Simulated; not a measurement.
# Te on an O site in HfO2, calculated

All numbers are calculated (PBE, no spin polarisation, no spin-orbit coupling; PAW set soft_2, 420 eV, k-mesh 2×2×2 shifted by half a step), not measured.

The relaxed host crystal (Kohn–Sham gap 4.04 eV):

```
Hf O
1.0
     5.16092    0.00000   -0.00536
     0.00000    5.21212    0.00000
    -0.89312    0.00000    5.27689
Hf O
4 8
Direct
  0.27573 0.45706 0.70837
  0.72427 0.95706 0.79163
  0.72427 0.54294 0.29163
  0.27573 0.04294 0.20837
  0.44918 0.74279 0.97665
  0.55082 0.24279 0.52335
  0.55082 0.25721 0.02335
  0.44918 0.75721 0.47665
  0.06712 0.32865 0.34842
  0.93288 0.82865 0.15158
  0.93288 0.67135 0.65158
  0.06712 0.17135 0.84842
```

Supercell of 24 atoms, rows of the matrix [[1,0,1],[-1,1,0],[-1,-1,0]] times the cell vectors; Te on an O site at (0.449, 0.743, 0.977) in fractions of the cell above. Atoms are relaxed at the host's cell.

Nearest atoms to the Te atom: in the perfect crystal Hf 2.16 Å, Hf 2.17 Å, Hf 2.27 Å, Hf 2.27 Å, O 2.55 Å; relaxed Hf 2.42 Å, Hf 2.45 Å, O 2.58 Å, Hf 2.58 Å, O 2.64 Å.

```csv
charge,gap of the cell on the mesh (eV),carriers
0,2.33,none in the bands
```

On this mesh the host's own supercell has a gap of 4.31 eV.

Formation energy of the neutral defect: 12.67 eV, taking atoms from and to the elements' standard states (no corrections for gases), so it belongs to those chemical potentials alone.

Caveats: semilocal functionals make gaps too small, which shifts levels too; small supercell, so energies and levels can be off by tenths of an eV; only one start was made, so other minima are possible.

Timing: 5 of the runs behind this (inputs of 12 to 24 atoms) took 1.9 to 66 s of wall time each (median 27 s), on 8 threads of Arm Neoverse V1. Among them: PBE single point (24 atoms), 1.9 s; PBE cell relaxation (2 runs, 12 atoms), 27 to 28 s each; PBE relaxation (24 atoms), 66 s. The times give a sense of scale, and aren't a controlled comparison. The machines were shared, so the times are rough. The program was a development build.
